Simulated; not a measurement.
NMR crystallography of ZrO2 with Gd replacing Zr: given against relaxed positions

Start: a supercell of ZrO2 (fluorite type, Fm-3m) built from a computed structure from the Materials Project (it need not be an observed phase), with all atoms left at the host's positions.

```cif
data_GdZr7O16
_symmetry_space_group_name_H-M 'Fm-3m'
_symmetry_Int_Tables_number 225
_cell_length_a 10.1803
_cell_length_b 10.1803
_cell_length_c 10.1803
_cell_angle_alpha 90.000
_cell_angle_beta 90.000
_cell_angle_gamma 90.000
loop_
_atom_site_label
_atom_site_type_symbol
_atom_site_symmetry_multiplicity
_atom_site_Wyckoff_symbol
_atom_site_fract_x
_atom_site_fract_y
_atom_site_fract_z
Gd Gd 4 a 0.0000 0.0000 0.0000
Zr2 Zr 24 d 0.2500 0.2500 0.0000
Zr8 Zr 4 b 0.5000 0.5000 0.5000
O9 O 32 f 0.1250 0.1250 0.1250
O12 O 32 f 0.6250 0.3750 0.3750
```

One atom of each set is listed; the run and its k-mesh use a cell of 24 atoms with edges of 7.20, 7.20, 7.20 Å.

All values are calculated (DFT, PBE, plane waves and PAW, scalar-relativistic, collinear spin, 420 eV cutoff, Γ-centred 3×3×3 k-points, Fermi–Dirac smearing 0.01 eV, cell charge -1), not measured. Start moments as typed (μB): 7 on each Gd, none on the rest.

The largest force at the start is 2.3 eV/Å. Relaxing the ions at fixed cell moves them by 0.100 Å at most (atom 10, O) and 0.060 Å rms. End positions:

Gd (0.0000, 0.0000, 0.0000)
Zr2 (0.2500, 0.2500, 0.0000)
Zr8 (0.5000, 0.5000, 0.5000)
O9 (0.1307, 0.1307, 0.1307)
O12 (0.6233, 0.3767, 0.3767)

```json
{"site": "Gd", "moved (Å)": "0.000", "first shell before": "8 O at 2.20 Å", "first shell after": "8 O at 2.30 Å", "V_zz before (10²¹ V/m²)": "0.00", "η before": "–"}
{"site": "Zr2", "moved (Å)": "0.000", "first shell before": "8 O at 2.20 Å", "first shell after": "8 O at 2.17–2.21 Å", "V_zz before (10²¹ V/m²)": "1.26", "η before": "0.26"}
{"site": "O9", "moved (Å)": "0.100", "first shell before": "1 Gd at 2.20 Å, 3 Zr at 2.20 Å", "first shell after": "3 Zr at 2.17 Å, 1 Gd at 2.30 Å", "V_zz before (10²¹ V/m²)": "-1.95", "η before": "0.00"}
{"site": "O12", "moved (Å)": "0.030", "first shell before": "4 Zr at 2.20 Å", "first shell after": "4 Zr at 2.17–2.21 Å", "V_zz before (10²¹ V/m²)": "-0.27", "η before": "0.00"}
```

(1) How do the gradients change?

Results:

(1) 

| site | V_zz after | η after | change of V_zz |
| --- | --- | --- | --- |
| Gd | 0.00 | – | 0.00 |
| Zr2 | 2.39 | 0.76 | +1.13 |
| O9 | -1.25 | 0.00 | +0.70 |
| O12 | -1.10 | 0.00 | -0.83 |

The largest change of V_zz is on Zr2, from 1.26 to 2.39. Small gradients that grow severalfold: O12 (-0.27 to -1.10). In per cent, |V_zz| changes by +89 on Zr, -36 on O (all sites that start above 0.5). On Zr2 V_xx and V_yy change places (or their axes turn by over 50°), so the two values of η hide a larger change. Other sites without a gradient aren't listed.

The defect repeats with the cell of 24 atoms, so it feels its images: sites between two images don't show the values beside a lone defect, and zeros or small values of η there can come from the images' arrangement. This high-symmetry form of ZrO2 is unstable when cold, to shifts of the oxygen columns, towards the tetragonal form. The symmetry of the cell holds that distortion back, wholly or in part, and it would change the field gradients, the more the larger the distortion. A uniform background compensates the cell's charge. Without spin–orbit coupling the gradients at and beside Gd can be off by some per cent, at some sites by more. The cell keeps the host's lattice, where the PBE pressure is 7 GPa (in a charged cell this depends on the convention for the mean potential).
Before: The neighbours have not yet relaxed around the defect (largest force 2.3 eV/Å), so a real crystal will differ.
After: The relaxation keeps the site symmetry m-3m of the start, so the impurity can't leave its site; a start off the site could end lower.

Of two timed runs behind this (inputs of 24 atoms), the shorter needed 53 s of wall time and the longer 1.9 min, on one thread of Arm Neoverse V1. Launch command: `dft run input.yaml --threads 1 --pin off --max-ram 3072MiB --backend cpu --events-out ev --progress --plain --runs-dir out`. The machines were shared, and the program was a development build.
